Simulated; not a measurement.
Crystal: NiO2.

```
CELL_PARAMETERS angstrom
2.43770 -1.40705 0.00000
2.43770 1.40705 0.00000
-1.60732 0.00000 4.52531
ATOMIC_POSITIONS crystal
Ni 0.00000 0.00000 0.00000
O 0.26200 0.26200 0.76900
O 0.73800 0.73800 0.23100
```

Base run:

```yaml
Program: an electronic-structure code
Functional: r2SCAN
Potentials_or_basis: built-in PAW
Cutoff: "500 eV (not typed: the program's choice for these potentials)"
k_mesh: 11 × 11 × 6
Occupations: fermi-dirac, width 0.05 eV
Spin: collinear spin, ferromagnetic start
Starting_moments: "[1.0, 0.0, 0.0] μB"
```

Its results: band gap on the k mesh 1.14 eV, indirect (least direct gap 1.30 eV); pressure -18.4 GPa; net moment 0.00 μB per cell; largest force 2.226 eV/Å.

Problem. After a change of settings the same cell gave: band gap on the k mesh 0.75 eV, indirect (least direct gap 0.89 eV); pressure -10.0 GPa; net moment 0.00 μB per cell; largest force 1.766 eV/Å. Which change was it?
A. functional from r2SCAN to PBE; cutoff from 500 eV (not typed: the program's choice for these potentials) to 420 eV (not typed: the program's choice for these potentials)
B. functional from r2SCAN to PBEsol; cutoff from 500 eV (not typed: the program's choice for these potentials) to 420 eV (not typed: the program's choice for these potentials)
C. functional from r2SCAN to LDA; cutoff from 500 eV (not typed: the program's choice for these potentials) to 420 eV (not typed: the program's choice for these potentials)

Solution. A.

r2SCAN gives the wider gap, since meta-GGAs in the generalised Kohn-Sham scheme recover part of the derivative discontinuity.

Caveats: forces of over 1 eV/Å show positions far from the minimum, so gaps and moduli don't describe the material at rest; the starting moments weren't kept; the magnetic or orbital state may not be the lowest (some runs); the PAW data sets come from PBE, with cores solved anew for the run's functional, which leaves a small shift of forces and pressure (some runs).

Wall-clock times with 3 atoms in the input: PBE band structure, 20 s; LDA band structure, 22 s; PBEsol band structure, 28 s; r2SCAN band structure, 52 s. They ran on one thread of Intel Xeon at 2.3 GHz. Launch command: `dft run input.yaml --threads 1 --pin off --max-ram 3584MiB --backend cpu --events-out ev --progress --plain --runs-dir out`. The times give a sense of scale, and aren't a controlled comparison. The hosts were shared, so the times are rough. The program was a development build.
